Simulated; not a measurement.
BaGe2: how the free axis answers a strain

BaGe2, I4_1/amd, a = 4.718 Å, c = 14.610 Å. The structure is a COD entry; whether it is the stable form wasn't checked. The program: PBEsol, PAW, 420 eV, Γ-centred 8×8×4 mesh on 12 atoms, Gaussian smearing 0.10 eV; no spin polarisation. Series: biaxial strain in the a-b plane, c and atoms relaxed; x is the strain in per cent. y is the change of c in per cent of 14.610 Å.

```
x (%) y (%)
 -3.0      ?
 -2.0   1.24
 -1.0   0.57
  0.0   0.00
  1.0  -0.57
  2.0  -1.09
  3.0  -1.57
```

Problem. Fit y = c1 x + c2 x² to the other rows, say what c1 measures, and predict the missing y.

Solution. Least squares on the rows shown. y = −0.5792 x + 0.01834 x². With no stress along c, c1 = −2C13/C33 = -0.579. At x = -3.0 the fit asked for gives 1.90 %. The run gave 1.97 %, so the fit is 0.07 % too low, 2 % of the span of the series, against an rms of 0.01 % on the fitted rows. The row lies outside the fitted range. With a term in x³ added, a fit to the same known rows predicts 1.91 %, no real gain.

Wall times with 12 atoms in the input, where recorded: PBEsol single point, 92 s on one thread of Arm Neoverse V2; PBEsol cell relaxation (6 runs), 92 s to 1.7 min each on one thread of AMD EPYC 9R45 (Zen 5). This isn't a like-for-like benchmark. The hosts were shared, and the program was a development build.
